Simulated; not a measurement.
CuO:

```xyz
2
Lattice="0.0000 2.1166 2.1166 2.1166 0.0000 2.1166 2.1166 2.1166 0.0000" Properties=species:S:1:pos:R:3 pbc="T T T"
Cu    1.9814    1.9843    0.1219
O     2.2518    2.2488    1.9946
```

The cell comes from a database or a generator and needn't be the stable form of this composition.

Base run:

| Item | Value |
| --- | --- |
| Program | unnamed code |
| Functional | r2SCAN |
| Potentials or basis | built-in PAW |
| Cutoff | 500 eV (not typed: the program's choice for these potentials) |
| k mesh | 11 × 11 × 11 |
| Occupations | fermi-dirac, width 0.05 eV |
| Spin | no spin polarisation |
| Hubbard terms | Cu d U = 4.5 eV |

Its results: band gap on the k mesh none (metal or under the smearing width); pressure 13.1 GPa; largest force 1.135 eV/Å.

Problem. After a change of settings the same cell gave: band gap on the k mesh none (metal or under the smearing width); pressure 11.3 GPa; largest force 1.069 eV/Å. Which change was it?
A. functional from r2SCAN to LDA; cutoff from 500 eV (not typed: the program's choice for these potentials) to 420 eV (not typed: the program's choice for these potentials); hubbard terms from Cu d U = 4.5 eV to Cu d U = 5.3 eV
B. functional from r2SCAN to PBEsol; cutoff from 500 eV (not typed: the program's choice for these potentials) to 420 eV (not typed: the program's choice for these potentials)
C. functional from r2SCAN to LDA; cutoff from 500 eV (not typed: the program's choice for these potentials) to 420 eV (not typed: the program's choice for these potentials); hubbard terms from Cu d U = 4.5 eV to none; hubbard projectors from ortho-atomic (the default) to none

Solution. B.

Caveats: an odd number of electrons without spin polarisation forces a metal; a magnetic or distorted state may lie lower; the run has no spin polarisation; U without spin polarisation on a metal has little footing; the PAW data sets come from PBE, with cores solved anew for the run's functional, which leaves a small shift of forces and pressure.

Runs at the PBE level aren't shown here.

Time and hardware: 6 timed runs behind this (inputs of 2 atoms) needed 19 to 41 s of wall time each (median 26 s), on 2 threads of Arm Neoverse V1 or Arm Neoverse V2. For example: PBEsol+U band structure (2 runs), 19 to 25 s each; LDA+U band structure, 25 s; r2SCAN band structure, 29 s; r2SCAN+U band structure, 41 s. Launch command: `dft run input.yaml --threads 2 --pin off --max-ram 5632MiB --backend cpu --events-out ev --progress --plain --runs-dir out`. Each time covers all that its run computed. The hosts were shared, so the times are rough. The program was a development build.
